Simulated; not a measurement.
Input of a run:

Contents of input.yaml:

```yaml
crystal:
  lattice:
    - [3.9924001523, 0.0, 0.0]
    - [-1.9962000762, 3.457519954, 0.0]
    - [0.0, 0.0, 7.03236271]
  atoms:
    - { symbol: Hf, position: [0.0, 0.0, 0.0] }
    - { symbol: Te, position: [0.6666666667, 0.3333333333, 0.75269935] }
    - { symbol: Te, position: [0.3333333333, 0.6666666667, 0.24730065] }
hamiltonian:
  xc: pbe
  pseudopotentials: { kind: paw }
kpoints:
  mp_grid: { grid: [8, 8, 4] }
scf:
  occupations: { method: gaussian, width: 0.013 }
output:
  forces: true
  stress: true
  eigenvalues: true
```

Potentials or basis: built-in PAW.

Launch:

```sh
$ dft run input.yaml --threads 2 --pin off --max-ram 5632MiB --backend cpu --events-out ev --progress --plain --runs-dir out
```

Q: Predict the band gap on the k mesh.

A: None (metal or under the smearing width).

Q: Predict the pressure.

A: 0.7 GPa.

Q: What does it give for the largest force?

A: 0.223 eV/Å.

Forces on the atoms (eV/Å):
```
Hf   0.000  0.000  0.000
Te   0.000  0.000 -0.223
Te   0.000  0.000  0.223
```

Caveat: this functional lacks dispersion, which binds the layers, so the pressure and a relaxed spacing across them are unreliable. Spin-orbit coupling is left out, which matters for the levels of Hf, Te.

The PBE single point behind this (3 atoms in its input) took 4.1 s on 2 threads of Intel Xeon at 2.7 GHz, with a peak memory of 0.46 GiB. The host was shared, and the program was a development build.
